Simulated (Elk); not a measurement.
Compton profiles of Mg (Im-3m)

```xyz
1
Lattice="-1.4765 1.4765 1.4765 1.4765 -1.4765 1.4765 1.4765 1.4765 -1.4765" Properties=species:S:1:pos:R:3 pbc="T T T"
Mg    0.0000    0.0000    0.0000
```

The conventional cell has a = 2.953 Å, b = 2.953 Å, c = 2.953 Å, α = 90.00°, β = 90.00°, γ = 90.00°. Mg (atom 1) has 8 Mg at 2.56 Å as nearest neighbours.

Computed, not measured; unless marked otherwise by LDA, all-electron APW+lo in Elk 11.2.3 with local patches, scalar-relativistic. k mesh 14×14×14, Fermi-Dirac smearing of 0.027 eV, RKmax 7.5. Cell and positions are as listed in the database, not relaxed. This phase needn't be the one found at ambient conditions.

The momentum density of the 10 electrons in bands (cores left out) is summed up to 8 bohr⁻¹ and integrated over planes: J(p) = ∬ ρ(p) d²p⊥, in electrons a cell per bohr⁻¹, impulse approximation, no correlation correction.

(1) What are the directional profiles (Cartesian directions)?

(2) How many electrons have |p| along the first direction under 4 bohr⁻¹?

## Answers

(1) 

```
p (bohr⁻¹)  J[100]  J[110]  J[111]
      0.00   3.387   3.361   3.369
      0.25   3.216   3.209   3.215
      0.50   2.805   2.811   2.819
      0.75   2.122   2.137   2.111
      1.00   1.587   1.587   1.579
      1.25   1.392   1.391   1.395
      1.50   1.187   1.180   1.195
      1.75   0.988   0.989   0.999
      2.00   0.810   0.822   0.815
      2.25   0.670   0.671   0.662
      2.50   0.551   0.546   0.545
      2.75   0.449   0.445   0.446
      3.00   0.359   0.360   0.363
      3.25   0.288   0.291   0.295
      3.50   0.235   0.237   0.235
      3.75   0.194   0.193   0.191
      4.00   0.159   0.156   0.156
```

(2) Twice the area under J[100] is 9.31 (the cutoff trims the planes, and the coarse grid in p adds an error of a per cent or so) of 10; the rest lies at higher momentum, in the tails that orthogonality to the cores and any tightly bound shells give, or beyond the cutoff.

Known limits: this read-out of Elk was held against a second program or published values on a few crystals only; momentum cutoff trims the tails of tight shells; anisotropy of a metal carries mesh noise.

The Elk run behind this took 29 s on one thread of Arm Neoverse V1. Launch command: `OMP_NUM_THREADS=1 elk`. The host was shared with other jobs.
